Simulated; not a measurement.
# Electric field gradients in Bi3ClO4

The cell is a computed structure from the Materials Project (it need not be an observed phase), taken as it stands.

Space group C2/c (No. 15); a = 19.6056, b = 5.7981, c = 5.7923 Å, β = 106.77°.

```csv
site,Wyckoff,site symmetry,x,y,z
Bi1,8f,1,0.6447,0.2967,0.4386
Bi5,4e,2,0.5000,0.2048,0.7500
Cl,4d,-1,0.2500,0.2500,0.5000
O9,8f,1,0.4337,0.0663,0.0071
O13,8f,1,0.9101,0.9588,0.3975
```

One atom of each set is listed; the run and its k-mesh use a cell of 16 atoms with edges of 10.22, 10.22, 5.79 Å.

All values are calculated (DFT, r2SCAN, plane waves and PAW, scalar-relativistic, 500 eV cutoff, Γ-centred 4×4×4 k-points, Fermi–Dirac smearing 0.02 eV), not measured.

C_Q = eQV_zz/h, which is 24.18 MHz for Q = 1 b and V_zz = 10²¹ V/m²; η = (V_xx − V_yy)/V_zz.

Bi-209: I = 9/2, Q = -516.0 mb; Cl-37: I = 3/2, Q = -63.93 mb; 17O: I = 5/2, Q = -25.58 mb. Quadrupole moments are those of Pyykkö's year-2017 table.

| site | atoms | first shell | V_zz (10²¹ V/m²) | η | C_Q (MHz) |
| --- | --- | --- | --- | --- | --- |
| Bi1 | 4 | 3 O at 2.13–2.16 Å; also 2 Cl at 3.30–3.32 Å, 1 O at 3.34 Å | -44.7 | 0.69 | 557 |
| Bi5 | 2 | 4 O at 2.25–2.38 Å; also 4 O at 2.71–2.92 Å | -20.7 | 0.35 | 259 |
| Cl | 2 | 8 Bi at 3.30–3.74 Å | 2.96 | 0.87 | -4.58 |
| O9 | 4 | 3 Bi at 2.13–2.38 Å; also 1 Bi at 3.34 Å | -6.61 | 0.90 | 4.09 |
| O13 | 4 | 2 Bi at 2.15–2.16 Å, angle 120°; also 2 Bi at 2.71–2.92 Å | -7.40 | 0.95 | 4.58 |

At Bi1 V_zz stands upright on the plane through its three neighbours (within 12°).

The largest force is 0.8 eV/Å, so the atoms aren't at the calculated equilibrium and relaxing them would move these values. Spin–orbit coupling is left out, which by the program's warning shifts gradients at and beside heavy atoms such as Bi by some per cent, and by up to a factor of two. Where η is near 1 the sign of V_zz means little.

Hardware: 1 thread of Intel Xeon 6975P-C (Granite Rapids) (x86_64; 24 cores open to the job, memory cap 2.5 GiB, no GPU), a shared host with a load of 0.4 a core. Wall time 74 s, CPU time 74 s, peak memory 2 GiB.
